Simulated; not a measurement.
# PrNiC2 (Amm2): band structure with PBEsol

Aim: the band structure of PrNiC2 with PBEsol.

All numbers are computed with an electronic-structure code; they aren't measurements. Logs are shortened: lines on timing, memory, paths and dates and some standing lists are left out, and cuts for length are marked.

### Step 1. The structure

It takes space group Amm2 (No. 38, orthorhombic). The conventional cell has a = 3.909 Å, b = 4.518 Å, c = 6.110 Å, α = 90.00°, β = 90.00°, γ = 90.00°. Pr (site symmetry mm2) is surrounded by 8 C at 2.77 to 2.79 Å and 6 Ni at 3.06 to 3.08 Å. Around Ni (site symmetry mm2) lie 4 C at 1.96 to 2.01 Å. C (site symmetry m) has 1 C at 1.36 Å as nearest neighbours.

The cell is a database's computed one.

### Step 2. Band structure, PBEsol, collinear spin, ferromagnetic start

Contents of input.yaml:

```yaml
crystal:
  lattice:
    - [3.90938903, 0.0, 0.0]
    - [0.0, 2.2591370843, 3.0548319001]
    - [0.0, -2.2591370843, 3.0548319001]
  atoms:
    - { symbol: Pr, position: [0.0, 0.00242934, 0.00242934], spin: 2.0 }
    - { symbol: Ni, position: [0.5, 0.61388421, 0.61388421], spin: 1.0 }
    - { symbol: C, position: [0.5, 0.1540652, 0.45462125] }
    - { symbol: C, position: [0.5, 0.45462125, 0.1540652] }
hamiltonian:
  xc: pbesol
  pseudopotentials: { kind: paw }
magnetization:
  spin_polarized: true
kpoints:
  mp_grid: { grid: [7, 7, 7] }
  band_path:
    path:
      - [[0.0, 0.0, 0.0], [0.0, 0.3867258223, -0.3867258223], [0.0, 0.0, -0.5], [-0.5, 0.0, -0.5], [-0.5, 0.3867258223, -0.3867258223], [-0.5, 0.0, 0.0], [0.0, 0.0, 0.0], [0.0, -0.5, -0.5], [0.0, -0.3867258223, -0.6132741777], [-0.5, -0.3867258223, -0.6132741777], [-0.5, -0.5, -0.5], [0.0, -0.5, -0.5]]
      - [[-0.5, 0.0, 0.0], [-0.5, -0.5, -0.5]]
    npoints: 14
scf:
  occupations: { method: fermi_dirac, width: 0.05 }
  n_extra_bands: 10
output:
  forces: true
  stress: true
  eigenvalues: true
  fatbands: true
```

Potentials or basis: built-in PAW.

Run with:

```console
$ dft run input.yaml --threads 2 --pin off --max-ram 5632MiB --backend cpu --events-out ev --progress --plain --runs-dir out
```

Log:

```text
Warning: where an SCF of this run starts from atoms to list the orders of its open shells, Pr (site 0, from 0) starts with 2.02 μB on its 4f shell, in the place of the 2.00 μB that the deck gives it: an open f shell starts with all that it can hold by Hund's first rule. To start from spheres of the given moment, type scf.initial_density.shell_occupations: []
Warning: RAYON_NUM_THREADS=2 ignored (pool sized by the plan → 2); use --threads N
Pr: projections on atomic orbitals take those of the free atom [Kr 4d10] 4f3 5s2 5p6 5d0 6s2, of charge +0.00 (hamiltonian.pseudopotentials.projection_atoms); the dataset's partial waves leave at most 1.4e-3 of an orbital's norm unspanned inside its sphere
scf.n_extra_bands = 10 over 20 filled bands (N_el = 39.0): the run solves 30 bands
Engine: dft, x86_64-unknown-linux-gnu
Pseudopotentials: kind: paw
Pseudopotential: Pr, paw, valence charge 13, recommended cutoff 420 eV (normal), Pr.paw
Pseudopotential: Ni, paw, valence charge 18, recommended cutoff 420 eV (normal), Ni.paw
Pseudopotential: C, paw, valence charge 4, recommended cutoff 420 eV (normal), C.paw
Functional definition: PBEsol
  exchange = pbesol_x
  correlation = pbesol_c
Crystal: 4 atoms, lattice volume = 53.960 Å³
Basis set: ecut = 420 eV, 1041 PW (Γ), exchange–correlation on 54×54×54 points (8 copies of the dense FFT grid, shifted against one another)
Bands: 30, of which v1, the nominal top of the filled ones, is band 20 counted from 1 (19 counted from 0)
Symmetry: 4 space group operations
Space group: Amm2 (ITA 38), of the structure as read, at distance tolerance 3.8e-5 Å
Magnetic group: BNS 38.187 (UNI 285), of the structure as read, at distance tolerance 3.8e-5 Å
k-points: 64 of 343 (time reversal used)
Non-local potential: Pr, projectors of the file, l = 0: 3, l = 1: 2, l = 2: 2, l = 3: 3
Non-local potential: Ni, projectors of the file, l = 0: 3, l = 1: 2, l = 2: 3, l = 3: 1
Non-local potential: C, projectors of the file, l = 0: 2, l = 1: 2, l = 2: 1
PAW form: soft (Blöchl's): semilocal exchange-correlation on the pseudo side does not see the compensation charge
PAW frozen core: Pr, regenerated for the run's functional, and the local potential with it (the file was generated under x = pbe(κ = 0.804, μ = 0.2195149727645171), c = pbe(β = 0.06672455060314922))
PAW frozen core: Ni, regenerated for the run's functional, and the local potential with it (the file was generated under x = pbe(κ = 0.804, μ = 0.2195149727645171), c = pbe(β = 0.06672455060314922))
PAW frozen core: C, regenerated for the run's functional, and the local potential with it (the file was generated under x = pbe(κ = 0.804, μ = 0.2195149727645171), c = pbe(β = 0.06672455060314922))
PAW one-centre angular grid: Pr, 590 points (default); XC on 64 Gauss nodes
PAW one-centre angular grid: Ni, 590 points (default); XC on 64 Gauss nodes
PAW one-centre angular grid: C, 110 points (default); XC on 64 Gauss nodes
Initial density: superposition of atomic densities (chi_scale 0.1, normalization cell, long waves kept (reshape's long-wave potential 0.00 eV rms))
Starting moments: Σ|m| = 3 μB on 2 of 4 sites
Initial wavefunctions: pseudopotential atomic-orbital guess
Functional: x = pbesol(κ = 0.804, μ = 0.12345679012345678), c = pbesol(β = 0.046)
SCF iter   1: F=—  HF=-13145.596841 eV  |F-HF|=—  |Δ(HF+E_count)|=         —  Δρ=9.96e-2 (↑9.96e-2 ↓4.27e-2)  dr2=3.49e0  dr2_m=1.72e0  M=2.213 μB ∫|m|=2.280 μB  β_m=0.30  ethr=3.10e-3  ⟨swp⟩=5.5  Hψ=14128  notcnv=0  defer=19
Mixer restart at iter 1: flushing history
preconditioner: auto → Kerker (q_TF=auto, 2.585 Å⁻¹)  [metal: Δε(μ)=0.001 eV  Ē_g=8.630 eV  σ=0.050 eV  W_gap=0.00  n_scr=16 (ndim 8)  ℏωp=27.2 eV  f_vac=0.000  D(μ)=20.13/eV (n_scr^D=476)]
spin=Collinear: Kerker preconditioning applied to the charge; magnetization (m = ρ↑ − ρ↓) channel mixes plain (no charge-response kernel on spin).
SCF iter   2: F=—  HF=-13142.243731 eV  |F-HF|=—  |Δ(HF+E_count)|=    3.35e0  Δρ=5.38e-2 (↑5.38e-2 ↓5.03e-2)  dr2=6.44e-1  dr2_m=1.13e0  M=2.172 μB ∫|m|=2.221 μB  β_m=0.47  ethr=3.10e-3  ⟨swp⟩=2.3  Hψ=7732  notcnv=0  defer=167
SCF iter   3: F=—  HF=-13141.402127 eV  |F-HF|=—  |Δ(HF+E_count)|=   8.42e-1  Δρ=2.72e-2 (↑2.72e-2 ↓2.01e-2)  dr2=2.30e-1  dr2_m=2.21e-1  M=2.231 μB ∫|m|=2.272 μB  β_m=0.61  ethr=1.65e-3  ⟨swp⟩=2.3  Hψ=7074  notcnv=0  defer=153
SCF iter   4: F=—  HF=-13140.851410 eV  |F-HF|=—  |Δ(HF+E_count)|=   5.51e-1  Δρ=1.15e-2 (↑1.15e-2 ↓9.57e-3)  dr2=2.05e-1  dr2_m=1.52e-3  M=2.327 μB ∫|m|=2.360 μB  β_m=0.80  ethr=5.90e-4  ⟨swp⟩=2.4  Hψ=6995  notcnv=0  defer=149
SCF iter   5: F=—  HF=-13140.747513 eV  |F-HF|=—  |Δ(HF+E_count)|=   1.04e-1  Δρ=4.19e-3 (↑4.19e-3 ↓3.01e-3)  dr2=8.77e-3  dr2_m=5.01e-3  M=2.382 μB ∫|m|=2.418 μB  β_m=0.84  ethr=5.25e-4  ⟨swp⟩=2.2  Hψ=6887  notcnv=0  defer=129
SCF iter   6: F=—  HF=-13140.732373 eV  |F-HF|=—  |Δ(HF+E_count)|=         —  Δρ=1.58e-2 (↑1.58e-2 ↓1.68e-3)  dr2=3.18e-2  dr2_m=2.96e-2  M=2.372 μB ∫|m|=2.411 μB  β_m=0.84  ethr=2.25e-5  ⟨swp⟩=2.0  Hψ=6811  notcnv=0  defer=128
Mixer restart at iter 6: flushing history
iteration 6: the lowest order of the open f orbitals that was found in this iteration's bands is taken; the next order that was found lies 9 meV over it there
SCF iter   7: F=—  HF=-13140.837112 eV  |F-HF|=—  |Δ(HF+E_count)|=         —  Δρ=9.42e-3 (↑9.42e-3 ↓1.31e-3)  dr2=5.95e-2  dr2_m=1.00e-2  M=2.432 μB ∫|m|=2.473 μB  β_m=0.84  ethr=2.25e-5  ⟨swp⟩=2.3  Hψ=7635  notcnv=0  defer=128
Mixer restart at iter 7: flushing history
SCF iter   8: F=—  HF=-13140.852289 eV  |F-HF|=—  |Δ(HF+E_count)|=         —  Δρ=7.95e-3 (↑7.95e-3 ↓6.25e-3)  dr2=7.96e-2  dr2_m=3.67e-3  M=2.368 μB ∫|m|=2.409 μB  β_m=0.84  ethr=2.25e-5  ⟨swp⟩=3.1  Hψ=8806  notcnv=0  defer=121
Mixer restart at iter 8: flushing history
SCF iter   9: F=—  HF=-13140.896475 eV  |F-HF|=—  |Δ(HF+E_count)|=   4.42e-2  Δρ=1.32e-2 (↑1.32e-2 ↓1.27e-2)  dr2=2.02e-1  dr2_m=7.33e-5  M=2.374 μB ∫|m|=2.412 μB  β_m=0.49  ethr=2.25e-5  ⟨swp⟩=3.1  Hψ=9828  notcnv=0  defer=124  recentre
SCF iter  10: F=—  HF=-13140.856984 eV  |F-HF|=—  |Δ(HF+E_count)|=   3.95e-2  Δρ=4.97e-3 (↑4.97e-3 ↓4.25e-3)  dr2=3.54e-2  dr2_m=7.72e-4  M=2.357 μB ∫|m|=2.399 μB  β_m=0.52  ethr=2.25e-5  ⟨swp⟩=3.0  Hψ=9842  notcnv=0  defer=126
SCF iter  11: F=—  HF=-13140.857356 eV  |F-HF|=—  |Δ(HF+E_count)|=   3.72e-4  Δρ=1.27e-3 (↑1.27e-3 ↓4.51e-4)  dr2=7.90e-4  dr2_m=2.06e-4  M=2.347 μB ∫|m|=2.386 μB  β_m=0.67  ethr=2.25e-5  ⟨swp⟩=3.0  Hψ=7803  notcnv=0  defer=126
SCF iter  12: F=—  HF=-13140.859410 eV  |F-HF|=—  |Δ(HF+E_count)|=   2.05e-3  Δρ=1.34e-3 (↑1.34e-3 ↓8.99e-4)  dr2=2.26e-3  dr2_m=5.31e-5  M=2.333 μB ∫|m|=2.372 μB  β_m=0.67  ethr=2.03e-6  ⟨swp⟩=2.0  Hψ=6911  notcnv=0  defer=126
SCF iter  13: F=—  HF=-13140.859805 eV  |F-HF|=—  |Δ(HF+E_count)|=   3.94e-4  Δρ=4.20e-4 (↑4.20e-4 ↓2.36e-4)  dr2=1.87e-4  dr2_m=1.57e-5  M=2.327 μB ∫|m|=2.366 μB  β_m=0.83  ethr=2.03e-6  ⟨swp⟩=2.0  Hψ=6788  notcnv=0  defer=126
SCF iter  14: F=—  HF=-13140.859874 eV  |F-HF|=—  |Δ(HF+E_count)|=   6.94e-5  Δρ=2.57e-4 (↑2.57e-4 ↓2.31e-4)  dr2=9.18e-5  dr2_m=7.42e-7  M=2.322 μB ∫|m|=2.361 μB  β_m=0.92  ethr=4.81e-7  ⟨swp⟩=2.0  Hψ=7012  notcnv=0  defer=126
SCF iter  15: F=—  HF=-13140.863493 eV  |F-HF|=—  |Δ(HF+E_count)|=   3.62e-3  Δρ=7.69e-5 (↑7.69e-5 ↓2.81e-5)  dr2=2.90e-6  dr2_m=7.37e-7  M=2.323 μB ∫|m|=2.361 μB  β_m=0.96  ethr=2.35e-7  ⟨swp⟩=2.0  Hψ=5300  notcnv=0  defer=126
SCF iter  16: F=—  HF=-13140.863496 eV  |F-HF|=—  |Δ(HF+E_count)|=   3.17e-6  Δρ=2.19e-5 (↑2.19e-5 ↓1.50e-5)  dr2=4.79e-7  dr2_m=5.15e-8  M=2.324 μB ∫|m|=2.362 μB  β_m=0.98  ethr=7.43e-9  ⟨swp⟩=2.0  Hψ=6107  notcnv=0  defer=126
SCF iter  17: F=—  HF=-13140.863496 eV  |F-HF|=—  |Δ(HF+E_count)|=   2.07e-7  Δρ=7.88e-6 (↑7.88e-6 ↓5.91e-6)  dr2=5.97e-8  dr2_m=3.74e-9  M=2.324 μB ∫|m|=2.362 μB  β_m=0.99  ethr=1.23e-9  ⟨swp⟩=2.2  Hψ=5824  notcnv=0  defer=126
SCF iter  18: F=—  HF=-13140.863496 eV  |F-HF|=—  |Δ(HF+E_count)|=   2.39e-8  Δρ=3.89e-6 (↑3.89e-6 ↓3.10e-6)  dr2=1.79e-8  dr2_m=9.29e-10  M=2.324 μB ∫|m|=2.362 μB  β_m=0.99  ethr=1.53e-10  ⟨swp⟩=2.0  Hψ=5610  notcnv=0  defer=126
SCF iter  19: F=-13140.863496 eV  HF=-13140.863496 eV  |F-HF|=3.69e-8  |Δ(HF+E_count)|=   1.23e-8  Δρ=6.97e-6 (↑6.97e-6 ↓3.63e-6)  dr2=3.52e-8  dr2_m=5.39e-9  M=2.324 μB ∫|m|=2.362 μB  ethr=4.58e-11  ⟨swp⟩=5.0  Hψ=13862  notcnv=0
SCF 1 converged in 19 iterations: F = -13140.863496 eV  dr2 = 3.52e-8
NSCF: frozen V_eff on 170 k-points
SCF converged after 19 iterations
Magnetization: 2.3237 μB (20.6618 up, 18.3382 down)
Absolute magnetization: 2.3699 μB (∫|ρ↑−ρ↓|, with the PAW one-centre terms)
Spin contamination: 0.0339 ħ² per cell (⟨S²⟩ above its minimum at these occupations)
Per-site moments (μB) at R_I (Å): [(2.0225023142448286, 1.1434801248983353), (0.02664345785073829, 0.8094781495456688), (-8.93391502897627e-5, 0.5601727877342232), (-8.933915028994453e-5, 0.5601727877342232)]
Free energy (F): -13140.863496 eV
Harris-Foulkes:  -13140.863496 eV  (|F-HF|=3.69e-8)
Internal energy: -13140.796390 eV  (E = F + TS)
E sigma→0 (E₀):  -13140.829943 eV
Entropy (-TS):   -0.067106 eV (-16.777 meV/atom)
Fermi energy:    14.074074 eV
--- Per-component energies (eV) ---
  E_band       = -320.815968
  E_kinetic    = 802.794804
  E_local      = -5315.715854  (includes V_loc(G=0)·N_el)
  E_nonlocal   = 751.412451
  E_hartree    = 2224.534314
  E_xc         = -402.547992
  E_vxc        = -473.590635  (∫ρ·V_xc dr)
  E_paw        = -7334.540998  (= ΣΔE_a)
  E_vpaw       = -534.772921  (= ΣTr[D̂ρ^β])
  E_aug_tail   = 0.000488  (compensation charges beyond the density's cutoff)
  E_ewald      = -3867.268578
  E_core_change = 0.534976  (= ΣΔE_core)
  E_smearing   = -0.067106  (= −TS)
  E_closure    = -0.000000  (closes the sum)
  Σ components = -13140.863496   (vs F -13140.863496, Δ=0.00e0)
--- Forces (eV/Å), atoms counted from 1 ---
  atom   1  Pr     0.00000000     0.00000000     0.09242234
  atom   2  Ni     0.00000000     0.00000000     0.10217611
  atom   3  C      0.00000000    -0.53122357    -0.09730350
  atom   4  C      0.00000000     0.53122357    -0.09730350
  max |Σ_I F_I| component: 8.56e-6 eV/Å
--- Stress (GPa, compression-positive) ---
       -9.017770       0.000000       0.000000
        0.000000      -4.535972       0.000000
        0.000000       0.000000      -8.531291
  P = ⅓ Tr σ = -7.3617 GPa (-73.617 kbar)
--- Band table (eV; the first three rows and the last of 128) ---
  k-point 0 ↑: bands = ["-89.4994", "-50.1703", "-50.1648", "-49.7879", "-21.8333", "-3.8317", "-3.6771", "-3.6314", "-1.3317", "6.1940", "7.7623", "9.0458", "10.1270", "10.7480", "11.4541", "11.7650", "12.2791", "13.0547", "13.7232", "14.0419", "14.1362", "14.1543", "14.2585", "14.3617", "14.4519", "14.6835", "15.5598", "16.4665", "17.1752", "17.8545"]
  k-point 1 ↑: bands = ["-89.4994", "-50.1703", "-50.1648", "-49.7879", "-21.8250", "-3.8525", "-3.8138", "-3.6423", "-1.1671", "5.9878", "7.8637", "9.2851", "9.9069", "10.8935", "11.4979", "11.7747", "11.9062", "12.8305", "13.7395", "14.0836", "14.1424", "14.1968", "14.3329", "14.3530", "14.4965", "14.6869", "15.7817", "16.4096", "17.3760", "17.7449"]
  k-point 2 ↑: bands = ["-89.4994", "-50.1705", "-50.1649", "-49.7879", "-21.8063", "-4.2109", "-3.7730", "-3.6399", "-0.8470", "5.5947", "8.1392", "9.4664", "9.6309", "11.1583", "11.2189", "11.5465", "11.8593", "12.6635", "13.7606", "14.0362", "14.1334", "14.2142", "14.3373", "14.3822", "14.5514", "14.7427", "16.1381", "16.3346", "17.6898", "17.9981"]
  k-point 63 ↓: bands = ["-89.4659", "-50.1403", "-50.1345", "-49.7512", "-20.7712", "-3.5175", "-3.4407", "-3.1823", "-0.8241", "5.9446", "7.5132", "9.1749", "9.5953", "10.8433", "11.3967", "11.9001", "12.0995", "12.6454", "14.1561", "15.3278", "15.4065", "15.4354", "15.4527", "15.5814", "15.6451", "15.8812", "17.0896", "18.6112", "19.8070", "19.9809"]
```

Run time: 46 s. Hardware: 2 threads of AMD EPYC 7R13 (Zen 3), shared host; peak memory 0.56 GiB.

What came out:

```yaml
Free_energy: -13140.8635 eV
Pressure: -7.4 GPa
Band_gap_on_the_k_mesh: none (metal or under the smearing width)
Net_moment: 2.32 μB per cell
Absolute_moment: 2.37 μB per cell
Site_moments: Pr +2.02; Ni +0.03; C -0.00 μB
```

Stress tensor (GPa, compression positive):
```
-9.02  0.00  0.00
 0.00 -4.54  0.00
 0.00  0.00 -8.53
```

Levels at the corners of the path, in eV from the Fermi level:
Spin up:
| point | band 18 | band 19 | band 20 | band 21 | band 22 | band 23 | band 24 | band 25 |
| --- | --- | --- | --- | --- | --- | --- | --- | --- |
| Γ | -1.02 | -0.35 | -0.03 | 0.06 | 0.08 | 0.18 | 0.29 | 0.38 |
| X | -1.26 | -0.10 | -0.09 | -0.01 | 0.14 | 0.31 | 0.45 | 0.55 |
| S | -1.38 | -0.31 | -0.06 | 0.02 | 0.06 | 0.25 | 0.35 | 0.50 |
| R | -1.43 | -0.76 | -0.25 | -0.11 | 0.05 | 0.32 | 0.32 | 0.45 |
| A | -1.67 | -0.23 | -0.18 | -0.04 | 0.05 | 0.24 | 0.37 | 0.40 |
| Z | -0.95 | -0.56 | -0.21 | -0.21 | 0.09 | 0.10 | 0.48 | 0.52 |
| Γ | -1.02 | -0.35 | -0.03 | 0.06 | 0.08 | 0.18 | 0.29 | 0.38 |
| Y | -1.23 | -0.08 | -0.05 | 0.07 | 0.11 | 0.36 | 0.47 | 0.57 |
| X1 | -1.26 | -0.10 | -0.09 | -0.01 | 0.14 | 0.31 | 0.45 | 0.55 |
| A1 | -1.67 | -0.23 | -0.18 | -0.04 | 0.05 | 0.24 | 0.37 | 0.40 |
| T | -1.57 | -0.37 | -0.20 | -0.16 | -0.02 | 0.24 | 0.37 | 0.42 |
| Y | -1.23 | -0.08 | -0.05 | 0.07 | 0.11 | 0.36 | 0.47 | 0.57 |
| Z | -0.95 | -0.56 | -0.21 | -0.21 | 0.09 | 0.10 | 0.48 | 0.52 |
| T | -1.57 | -0.37 | -0.20 | -0.16 | -0.02 | 0.24 | 0.37 | 0.42 |
Spin down:
```csv
point,band 15,band 16,band 17,band 18,band 19,band 20,band 21,band 22
Γ,-2.53,-2.22,-1.64,-0.99,0.39,0.60,0.75,1.19
X,-2.88,-2.61,-2.31,-1.15,0.40,1.14,1.30,1.45
S,-2.50,-2.48,-1.93,-1.32,0.35,0.71,1.22,1.34
R,-2.41,-1.96,-1.78,-1.34,-0.49,1.17,1.20,1.34
A,-2.75,-2.30,-1.89,-1.56,0.22,1.26,1.29,1.35
Z,-2.45,-2.13,-1.87,-0.80,-0.27,0.07,0.84,1.39
Γ,-2.53,-2.22,-1.64,-0.99,0.39,0.60,0.75,1.19
Y,-3.23,-2.92,-2.09,-1.13,1.12,1.21,1.32,1.36
X1,-2.88,-2.61,-2.31,-1.15,0.40,1.14,1.30,1.45
A1,-2.75,-2.30,-1.89,-1.56,0.22,1.26,1.29,1.35
T,-2.61,-2.08,-1.88,-1.45,-0.09,1.26,1.35,1.36
Y,-3.23,-2.92,-2.09,-1.13,1.12,1.21,1.32,1.36
Z,-2.45,-2.13,-1.87,-0.80,-0.27,0.07,0.84,1.39
T,-2.61,-2.08,-1.88,-1.45,-0.09,1.26,1.35,1.36
```

Caveat: the magnetic or orbital state may not be the lowest; spin-orbit coupling is left out, which moves the levels of the heavy elements; without U or exact exchange the f levels are misplaced, which can close gaps and shift moments and volumes; the PAW data sets come from PBE, with cores solved anew for the run's functional, which leaves a small shift of forces and pressure. The state reached can hang on the start; a lower one may exist.
